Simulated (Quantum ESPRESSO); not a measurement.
TaRu under changes of volume

One of the cells (15.794 Å³/atom); the others are scaled copies at fixed shape and fractional positions:

```
CELL_PARAMETERS angstrom
3.05300 0.00000 0.00000
0.00000 3.05300 0.00000
0.00000 0.00000 3.38900
ATOMIC_POSITIONS crystal
Ta 0.50000 0.50000 0.50000
Ru 0.00000 0.00000 0.00000
```

```yaml
Program: Quantum ESPRESSO 7.5
Functional: PBEsol
Potentials_or_basis: GBRV 1.5 PBEsol
Cutoff: 762 eV
Density_cutoff: 6095 eV
k_mesh: 9 × 9 × 8
Occupations: fermi-dirac, width 0.05 eV
Spin: no spin polarisation
```

```tsv
volume (Å³/atom)	energy over the lowest point (meV/atom)	pressure (GPa)
14.846	23.70	12.5
15.162	5.70	5.9
15.478	0.00	0.0
15.794	?	?
16.110	20.59	-10.1
16.426	44.75	-14.4
16.742	76.91	-18.2
```

Q: What does the run at 15.794 Å³/atom give?

A: Energy over the lowest point 5.34 meV/atom; pressure -5.3 GPa.

Worked out: A Birch-Murnaghan fit of order 3 (a polynomial in V^(-2/3)) to the other rows has its minimum at 15.48 Å³/atom with B0 = V·E''(V) = 274 GPa and B' = 4.3 at fixed shape and positions, which overstates the stiffness. It gives 5.34 meV/atom at 15.794 Å³/atom, against the run's 5.34, and -dE/dV = -5.3 GPa, against -5.3.

Energies are extrapolated to zero smearing.

Time and hardware: 7 timed runs behind this (PBEsol single point; inputs of 2 atoms) needed 19 to 21 s of wall time each (median 20 s), on 2 MPI ranks of Arm Neoverse V2. Launch command: `OMP_NUM_THREADS=1 mpirun -n 2 pw.x -nk 2 -in pw.in > pw.out`. The hosts were shared with other jobs.
